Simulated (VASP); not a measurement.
Set up this calculation in VASP 6.6.1, as the native input.

* Task: relaxation of cell and atoms
* Functional: PBEsol
* Potentials or basis: VASP PAW PBE potentials, release 64 (Sc_sv, Te)
* Cutoff: 520 eV
* k mesh: 3 × 3 × 1
* Occupations: gaussian, width 0.02 eV
* Spin: no spin polarisation
* Further INCAR settings: ALGO = Fast; EDIFF = 1e-07; IBRION = 2; EDIFFG = -0.002; NSW = 80; ISIF = 3

The structure of ScTe lies in POSCAR:

```
ScTe                                    
1.0
    4.0832673211      0.0000000000      0.0000000000
   -2.0416336606      3.5362132337     -0.0000000000
    0.0000000000     -0.0000000000     13.5730896977
  Sc              Te            
     4     4
Direct
     0.3333333300000021    0.6666666699999979    0.6168798129682534
     0.6666666699999979    0.3333333300000021    0.1168798129682536
     0.3333333300000021    0.6666666699999979    0.8831201870317466
     0.6666666699999979    0.3333333300000021    0.3831201870317465
     0.3333333300000021    0.6666666699999979    0.2500000000000000
     0.6666666699999979    0.3333333300000021    0.7500000000000000
     0.0000000000000000    1.0000000000000000    0.0000000000000000
     0.0000000000000000    1.0000000000000000    0.5000000000000000
```

These files were run (other wordings do the same):

INCAR

```
  PREC = Accurate
  ENCUT = 520
  EDIFF = 1E-7
  ISMEAR = 0
  SIGMA = 0.02
  LREAL = False
  LASPH = True
  NELM = 100
  ALGO = Fast
  ISIF = 3
  LWAVE = False
  LCHARG = False
  GGA = PS
  IBRION = 2
  NSW = 80
  EDIFFG = -0.002
```

KPOINTS

```
regular mesh
0
Gamma
  3 3 1
```

Potentials or basis: VASP PAW PBE potentials, release 64 (Sc_sv, Te).

Command:

```console
$ cat potpaw_PBE.64/Sc_sv/POTCAR potpaw_PBE.64/Te/POTCAR > POTCAR
$ mpirun -np 4 vasp_std > vasp.out
```

Results of the run:

| Property | Result |
| --- | --- |
| Pressure after relaxing | 0.0 GPa |
| Band gap on the k mesh | none (metal or under the smearing width) |

Caveat: the k mesh is coarse (spacing up to 0.59 Å⁻¹), so the values aren't converged; the relaxation stopped at its first step, so nothing moved; the PAW data sets were made with another functional, which shifts forces and pressure a little.

Run time: 85 s on 4 MPI ranks on Intel(R) Xeon(R) Platinum 8175M CPU @ 2.50GHz (Skylake/Cascade Lake), on a shared host, peak memory 0.17 GiB a rank.
